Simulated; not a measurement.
## Uniaxial strain in VO₂

Cell: an entry of the Crystallography Open Database (COD), its atoms then relaxed with PBE in this cell.

```xyz
12
Lattice="9.3900 0.0000 0.0000 0.0000 2.9300 0.0000 0.0000 0.0000 4.8900" Properties=species:S:1:pos:R:3 pbc="T T T"
V     1.3061    0.7325    0.3754
V     8.0839    2.1975    4.5146
V     3.3889    2.1975    2.8204
V     6.0011    0.7325    2.0696
O     7.2327    0.7325    0.7042
O     2.1573    2.1975    4.1858
O     6.8523    2.1975    3.1492
O     2.5377    0.7325    1.7408
O     9.0989    0.7325    3.9058
O     0.2911    2.1975    0.9842
O     4.9861    2.1975    1.4608
O     4.4039    0.7325    3.4292
```

Atom numbers follow the list; atoms alike are taken as one site, whose name carries the number of the first.

All values are calculated (DFT, PBE, plane waves and PAW, scalar-relativistic, collinear spin, 420 eV cutoff, Γ-centred 4×12×8 k-points, Fermi–Dirac smearing 0.05 eV), not measured. Start moments as typed (μB): 1 on each V, none on the rest.

The cell is stretched along z (the third Cartesian axis of the run's cell), x and y held, and the ions relax again each time. Tension counts as positive.

| strain along z (%) | stress along z (GPa) | stress along x (GPa) |
| --- | --- | --- |
| -3 | -2.2 | -1.0 |
| -2 | -1.1 | -0.3 |
| -1 | -0.1 | 0.1 |
| 0 | 1.0 | 0.9 |
| +1 | 2.0 | 1.7 |
| +2 | 2.9 | 2.1 |
| +3 | ? | ? |

Q: Estimate the row at +3 % from the others.

A: stress along z (GPa): 3.9; stress along x (GPa): 2.7. Worked: parabolas through the other 6 rows give 3.8 and 2.8 GPa at +3 %. Their slopes at zero strain are 101 GPa (the stiffness along z) and 64 GPa (the coupling of z to x). They hold at this cell, where the calculated pressure is -3.0 GPa.

All values belong to this cell and structure model. Semilocal functionals can leave a metal where correlation in the d or f shell opens a gap in the real compound, and that would change the values at and beside V. All moments are parallel here, as the start or the cell imposes; many such compounds order antiparallel, where fields and spin densities carried over to other atoms largely cancel. The magnetic order is the one that the run reached from its start moments, not necessarily the measured one.

Cost: 7 timed runs behind this (inputs of 12 atoms) took 1.7 to 3.7 min of wall time each (median 2.3 min), on 4 threads of Arm Neoverse V1. Launch command: `dft run input.yaml --threads 4 --pin off --max-ram 8192MiB --backend cpu --events-out ev --progress --plain --runs-dir out`. The hosts were shared, so the times are rough. The program was a development build.
